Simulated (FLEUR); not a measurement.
NaBi: equation of state with PBEsol

Crystal: NaBi.

```xyz
2
Lattice="3.4052 0.0000 0.0000 0.0000 3.4052 0.0000 0.0000 0.0000 4.8671" Properties=species:S:1:pos:R:3 pbc="T T T"
Bi    0.0000    0.0000    0.0000
Na    1.7026    1.7026    2.4336
```

The cell is a database's computed one.

```json
{
  "Program": "FLEUR MaX-R8.1 (later development tree)",
  "Task": "equation of state",
  "Functional": "PBEsol",
  "Potentials or basis": "all-electron",
  "Basis": "FLAPW",
  "Kmax": "4.1 1/bohr",
  "k mesh": "8 × 8 × 6",
  "Occupations": "fermi-dirac, width 0.05 eV",
  "Spin": "no spin polarisation"
}
```

| Item | Value |
| --- | --- |
| Equilibrium volume | 27.70 Å³/atom |
| Bulk modulus at fixed shape and positions | 33 GPa |
| Pressure derivative of the bulk modulus | 4.5 (rough: it moves with the points fitted) |

Energy against volume, from the lowest point:
```
volume (Å³/atom)  energy (meV/atom)
          26.525               4.65
          27.090               0.50
          28.218               0.00
          29.347               8.14
          29.911              14.90
```

Caveat: the cell was scaled at fixed shape and fractional positions, which overstates the stiffness of a crystal with free parameters, most of all of layers and chains.
